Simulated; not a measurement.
## LDA, PBE, PBEsol and r²SCAN on CdAg

```yaml
crystal:
  lattice:
    - [3.35272, 0.00000, 0.00000]
    - [0.00000, 3.35272, 0.00000]
    - [0.00000, 0.00000, 3.35272]
  atoms:
    - { symbol: Cd, position: [0.50000, 0.50000, 0.50000] }
    - { symbol: Ag, position: [0.00000, 0.00000, 0.00000] }
```

Atoms are numbered in the order listed.

Structure from Materials Project entry mp-2642 (possibly hypothetical), not relaxed further.

One fixed cell is solved with several functionals by all-electron LAPW, scalar-relativistically. A positive pressure means that the functional wants a larger cell.

Settings: a Γ-centred 11×11×11 k mesh, Fermi–Dirac smearing of 0.05 eV, basis error target 1 meV/atom, no spin polarisation.

Task: Order the settings by the pressure that they give at this fixed cell, lowest first.
A. PBEsol
B. r²SCAN
C. PBE
D. LDA

Result: D (-7.36 GPa), A (-3.55 GPa), B (-0.67 GPa), C (2.32 GPa).

```tsv
setting	P (GPa)	lowest level at Γ above −25 eV, from the valence-band top or, without a gap, the Fermi level (eV)
r²SCAN	-0.67	-9.84
LDA	-7.36	-9.23
PBEsol	-3.55	-9.24
PBE	2.32	-9.32
```

Timing: 4 timed runs behind this (inputs of 2 atoms) needed 29 to 38 s of wall time each, on one thread of Arm Neoverse N1 or Arm Neoverse V1. Launch command: `dft run input.yaml --threads 1 --pin off --max-ram 2048MiB --backend cpu --events-out ev --progress --plain --runs-dir out`. The hosts were shared with other jobs. The program was a development build.
